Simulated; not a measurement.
Input file of a DFT run on EuMg2Sb2 with the program:

```yaml
crystal:
  lattice:
    - [4.6896223024, 0.0, 0.0]
    - [-2.3448111512, 4.0613320481, 0.0]
    - [0.0, 0.0, 7.6084114502]
  atoms:
    - { symbol: Eu, position: [0.0, 0.0, 0.0], spin: 7.05, spin_axis: [0.0, 0.0, 1.0] }
    - { symbol: Mg, position: [0.3333333333, 0.6666666667, 0.6314520225] }
    - { symbol: Mg, position: [0.6666666667, 0.3333333333, 0.3685479775] }
    - { symbol: Sb, position: [0.6666666667, 0.3333333333, 0.7505296242] }
    - { symbol: Sb, position: [0.3333333333, 0.6666666667, 0.2494703758] }
basis:
  ecutwfc: 420
  ecutrho_ratio: 4
kpoints:
  mp_grid: { grid: [8, 8, 4] }
hamiltonian:
  xc: pbe
scf:
  occupations: { method: gaussian, width: 0.05 }
output:
  forces: true
  stress: true
  eigenvalues: true
  populations: true
magnetization:
  noncollinear: true
  spin_orbit: true
relax:
  f_tol: 0.01
  max_steps: 40
  cell: { stress_tol: 0.1, fix: [volume] }
```

Launched as:
```sh
dft run input.yaml --threads 4 --pin off --max-ram 7168MiB --backend cpu --events-out ev --progress --plain --runs-dir out
```

The chain of runs began from a cell as deposited in COD, expanded in volume.

What will the run give?

Energy lowered by 0.2 meV/atom, pressure 0.8 GPa, gap on the mesh zero (metallic), site spin moments Eu 6.40 μB (PBE+SOC).

Output, machine lines left out:

```
Eu: projections on atomic orbitals take those of the free atom [Kr 4d10] 4f7 5s2 5p6 5d0 6s2, of charge +0.00 (hamiltonian.pseudopotentials.projection_atoms); the dataset's partial waves leave at most 9.9e-4 of an orbital's norm unspanned inside its sphere
Pseudopotentials: kind: paw_fr
Pseudopotential: Eu, paw_fr, valence charge 17, recommended cutoff 420 eV (normal), Eu.paw#standard-fr
Pseudopotential: Mg, paw_fr, valence charge 10, recommended cutoff 420 eV (normal), Mg.paw#standard-fr
Pseudopotential: Sb, paw_fr, valence charge 15, recommended cutoff 420 eV (normal), Sb.paw#standard-fr
Crystal: 5 atoms, lattice volume = 144.911 Å³
Basis set: ecut = 420 eV, 2803 PW (Γ), exchange–correlation on 64×64×108 points (8 copies of the dense FFT grid, shifted against one another)
Bands: 82, of which v1, the nominal top of the filled ones, is band 67 counted from 1 (66 counted from 0)
Symmetry: 6 space group operations + 6 with time reversal
Magnetic group: BNS 164.89 (UNI 1319), of the structure as read, at distance tolerance 5.3e-5 Å
k-points: 35 of 256 (time reversal used)
Projection manifold: j_resolved (fully-relativistic pseudo-atomic orbitals)
Initial density: superposition of atomic densities (chi_scale 0.1, normalization cell)
Starting moments: Σ|m| = 7.05 μB on 1 of 5 sites
Initial wavefunctions: pseudopotential atomic-orbital guess
Functional: x = pbe(κ = 0.804, μ = 0.21951), c = pbe(β = 0.06672)
```

SCF trace (energy estimate counted from the last row; the run made several SCF loops, for ionic steps, more bands or searches for a lower state, numbered loop.iteration):
```
iteration  ΔE (eV)  density residual (eV)  M (μB)
      1.1    1.258                 5.88e0  6.90e0
      1.2    7.684                 1.73e0  6.92e0
      1.3    4.780                4.28e-1  6.93e0
      1.4    2.522                4.85e-1  6.94e0
      1.5    1.217                1.89e-1  6.91e0
      1.6    0.512                2.82e-1  6.95e0
      1.7    0.226                6.53e-3  6.95e0
      1.8    0.098                2.35e-2  6.96e0
      1.9    0.047                1.07e-2  6.95e0
     1.10    0.025                1.65e-3  6.96e0
     1.11    0.012                2.42e-3  6.96e0
     1.12    0.007                2.16e-5  6.96e0
     1.13  3.7e-03                5.58e-5  6.96e0
        …        …                      …       …
      4.3  1.0e-06                1.19e-8  6.96e0
      4.4  1.0e-06                1.00e-8  6.96e0
      4.5    0.000                1.82e-9  6.96e0
      4.6    0.000               4.44e-10  6.96e0
```

```
SCF converged after 6 iterations
Magnetization: |M| = 6.9584 μB,  M = ( 0.0000, +0.0000, +6.9584) μB
Absolute magnetization: 7.1298 μB (∫|m|, with the PAW one-centre terms)
  site 0: m = ( 0.0000, +0.0000, +6.7923) μB, |m| = 6.7923 μB  (R = 1.36 Å)
  site 1: m = ( 0.0000,  0.0000, -0.0008) μB, |m| = 0.0008 μB  (R = 1.18 Å)
  site 2: m = ( 0.0000,  0.0000, -0.0008) μB, |m| = 0.0008 μB  (R = 1.18 Å)
  site 3: m = (+0.0000,  0.0000, -0.0244) μB, |m| = 0.0244 μB  (R = 1.18 Å)
  site 4: m = (+0.0000,  0.0000, -0.0244) μB, |m| = 0.0244 μB  (R = 1.18 Å)
Free energy (F): -25600.969286 eV
E sigma→0 (E₀):  -25600.967722 eV
Entropy (-TS):   -0.003128 eV (-0.626 meV/atom)
Fermi energy:    8.750694 eV
--- Forces (eV/Å), atoms counted from 1 ---
  atom   1  Eu     0.00000000     0.00000000     0.00000000
  atom   2  Mg     0.00000000     0.00000000    -0.00151823
  atom   3  Mg     0.00000000     0.00000000     0.00151823
  atom   4  Sb     0.00000000     0.00000000    -0.00185444
  atom   5  Sb     0.00000000     0.00000000     0.00185444
--- Stress (GPa, compression-positive) ---
        0.817078       0.000000       0.000000
        0.000000       0.817078       0.000000
        0.000000       0.000000       0.794591
  P = ⅓ Tr σ = 0.8096 GPa (8.096 kbar)
--- Relaxed structure (3 steps of the walk, 3 accepted, 1 SCFs on fresh bases) ---
  F+E_penalty+E_count = -25600.96928552 eV   max|allowed force component| = 1.854e-3 eV/Å   (the final SCF, on the basis selected at the relaxed cell)
  cell:  # Å, volume = 144.9107 Å³
    - [4.69719, 0.0, 0.00000]
    - [-2.34859, 4.06788, 0.00000]
    - [0.00000, 0.00000, 7.58393]
  atoms:
    - { symbol: Eu, position: [0.00000, 0.00000, 0.0] }
    - { symbol: Mg, position: [0.33333, 0.66667, 0.63225] }
    - { symbol: Mg, position: [0.66667, 0.33333, 0.36775] }
    - { symbol: Sb, position: [0.66667, 0.33333, 0.75182] }
    - { symbol: Sb, position: [0.33333, 0.66667, 0.24818] }
--- Löwdin populations: 5 sites ---
  site symbol       q [e]
     0     Eu     17.0564
     1     Mg      8.6858
     2     Mg      8.6858
     3     Sb     16.0993
     4     Sb     16.0993
```

Run time: 4.1 min on 4 threads of Intel(R) Xeon(R) Platinum 8488C (Sapphire Rapids), with other jobs on the host, peak memory 1.7 GiB.

Total energies depend on the potentials used, so only differences within one code and one set of settings carry meaning.

Without a U or exact exchange the f states pile up at the Fermi level, so the metal found here may be the functional's error. Site moments are of spin, integrated over Gaussian weights of 0.5 Å, which gives about a tenth less on f atoms than spheres do. No antiparallel order was tried.
